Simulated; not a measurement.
BaMg2P2 (P-3m1) from a database structure, relaxed with r2SCAN. The symmetry is P-3m1 (No. 164, trigonal); conventional cell a = 4.368 Å, c = 7.606 Å, 25.13 Å³ an atom. Ba is surrounded by 6 P at 3.29 Å; Mg is surrounded by 4 P at 2.62–2.63 Å; P is surrounded by 4 Mg at 2.62–2.63 Å and 3 Ba at 3.29 Å.

The axes x, y and z are those of this cell:
```xyz
5
Lattice="4.3678 0.0000 0.0000 -2.1839 3.7826 0.0000 0.0000 0.0000 7.6063" Properties=species:S:1:pos:R:3 pbc="T T T"
Ba    0.0000    0.0000    0.0000
Mg    2.1839    1.2609    2.8722
Mg    0.0000    2.5217    4.7341
P     2.1839    1.2609    5.4960
P     0.0000    2.5217    2.1103
```

Unstrained: PBE gives an indirect gap of 1.171 eV, from Γ to M; the least direct gap is 1.783 eV at k = (1/2, 0, 0.450). The r2SCAN gap is indirect, 1.486 eV (Γ to M), below the direct gap of 2.107 eV at k = (1/2, 0, 0.450). HSE06 gives an indirect gap of 1.786 eV, from Γ to M; the least direct gap is 2.492 eV at k = (1/2, 0, 0.450). Meshes: PBE 12×12×4, r2SCAN 12×12×4, HSE06 6×6×2. Strains are changes of length per length. After each strain the atoms were relaxed again with r2SCAN in this cell and within any symmetry left, so distortions that break it or need a larger cell weren't tested; points keep the names that they have in the unstrained zone. No spin polarisation and no zero-point or thermal motion.

(1) Estimate what isotropic +0.44 % on every length does to the gap.

(2) For epitaxial -3.68 % in the xy plane, how far does the free direction move, and what happens to the gap?

(3) Estimate what isotropic -5.46 % on every length does to the gap.

(4) Order the strained cells by their HSE06 gap, smallest first.
A. isotropic +0.44 % on every length
B. epitaxial -3.68 % in the xy plane
C. isotropic -5.46 % on every length

Results:

(1) PBE: the gap goes from 1.171 to 1.180 eV (+0.009 eV). r2SCAN: the gap goes from 1.486 to 1.493 eV (+0.007 eV). HSE06: the gap goes from 1.786 to 1.794 eV (+0.008 eV). The r2SCAN energy rises by 0.7 meV an atom.

(2) The normal strain at zero normal stress is +1.88 %, 0.51 of the in-plane strain with the sign turned. PBE: the gap goes from 1.171 to 1.011 eV (-0.160 eV). r2SCAN: the gap goes from 1.486 to 1.314 eV (-0.172 eV). HSE06: the gap goes from 1.786 to 1.628 eV (-0.158 eV).

(3) PBE: the gap goes from 1.171 to 0.986 eV (-0.185 eV); with r2SCAN the top three valence levels at Γ, grouped 2+1 from the top over 51 meV, become 1+2 over 21 meV. r2SCAN: the gap goes from 1.486 to 1.299 eV (-0.187 eV). HSE06: the gap goes from 1.786 to 1.613 eV (-0.173 eV). The r2SCAN energy rises by 137.3 meV an atom.

(4) C (1.61 eV), B (1.63 eV), A (1.79 eV).

The runs are scalar-relativistic, without spin-orbit coupling.

Coordinates of k points refer to the reciprocal vectors of the primitive cell of the runs.

The meshes of the hybrids are coarse, so their gaps aren't converged to the digits shown.

The splittings at Γ are without spin-orbit coupling, which regroups them where it is of like size.

Wall times with 5 atoms in the input: PBE single point (4 runs), 5.7 to 7.7 s each; r2SCAN single point (4 runs), 13 to 14 s each; HSE06 single point (4 runs), 88 s to 2 min each. They ran on 4 threads of Arm Neoverse V1. Launch command: `dft run input.yaml --threads 4 --pin off --max-ram 4608MiB --backend cpu --events-out ev --progress --plain --runs-dir out`. The times give a sense of scale, and aren't a controlled comparison. The hosts were shared, so the times are rough. The program was a development build.
